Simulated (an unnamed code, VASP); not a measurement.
**TiPt: VASP beside the unnamed code**

INCAR

```
  PREC = Accurate
  ENCUT = 600
  EDIFF = 1E-6
  ISMEAR = -1
  SIGMA = 0.05
  LREAL = F
  LASPH = T
  NELM = 60
  ALGO = Normal
  ISIF = 3
  LWAVE = F
  LCHARG = F
  GGA = PE
  IBRION = 2
  NSW = 100
  EDIFFG = -0.005
```

File KPOINTS:

```
regular mesh
0
Gamma
  10 10 10
```

POSCAR

```
TiPt
1.0
    3.1471886123      0.0000000000      0.0000000000
    0.0000000000      3.1471886123      0.0000000000
    0.0000000000      0.0000000000      3.1471886123
Ti Pt
1 1
Direct
    0.5000000000      0.5000000000      0.5000000000
    0.0000000000      0.0000000000      0.0000000000
```

Input for the unnamed code:

```yaml
crystal:
  lattice:
    - [3.1471886123, 0.0, 0.0]
    - [0.0, 3.1471886123, 0.0]
    - [0.0, 0.0, 3.1471886123]
  atoms:
    - { symbol: Ti, position: [0.5, 0.5, 0.5] }
    - { symbol: Pt, position: [0.0, 0.0, 0.0] }
kpoints:
  mp_grid: { grid: [10, 10, 10] }
scf:
  occupations: { method: fermi_dirac, width: 0.05 }
hamiltonian:
  xc: pbe
  pseudopotentials: { kind: all_electron, lapw: { basis_error: 0.001 } }
output:
  forces: true
  stress: true
relax:
  f_tol: 0.005
  max_steps: 80
  cell: {}
```

Alike in both runs: task relaxation of cell and atoms; functional PBE; k mesh 10 × 10 × 10; occupations fermi-dirac, width 0.05 eV; no spin polarisation.

|  | VASP | unnamed code |
| --- | --- | --- |
| version | VASP 6.6.1 | unnamed code |
| potentials or method | VASP PAW PBE potentials, release 64 (Ti_sv, Pt) | all-electron LAPW, scalar-relativistic |
| plane-wave cutoff (eV) | 600 | see its input |

The unnamed code gave:

| Quantity | Value |
| --- | --- |
| relaxed volume (Å³/atom) | 16.09 |
| relaxed cell length with the largest relative difference (Å) | 3.180 |
| energy change over the relaxation (meV/atom) | -9 |

**Question.** What did VASP give for the same quantities?

**Answer.** Relaxed volume (Å³/atom): 16.07; relaxed cell length with the largest relative difference (Å): 3.179; energy change over the relaxation (meV/atom): -9.

The unnamed code ran all-electron here, so the differences hold the error of VASP's frozen core and of both bases.

The runs have no spin-orbit coupling, so splittings on Pt are missing.

Cost of the runs:

|  | VASP | unnamed code |
| --- | --- | --- |
| wall time | not given | 34 s |
| run on | 1 core | 1 thread |
| processor | Intel Xeon Platinum 8488C (Sapphire Rapids) | Intel Xeon 6975P-C (Granite Rapids) |
| launch command | `mpirun -np 1 vasp_std > vasp.out` | `dft run input.yaml --threads 1 --pin off --max-ram 2048MiB --backend cpu --events-out ev --progress --plain --runs-dir out` |

Each run was timed once on a host shared with other jobs, which can slow it. The unnamed code's time covers its whole relaxation, of 5 steps. The unnamed code was a development build.
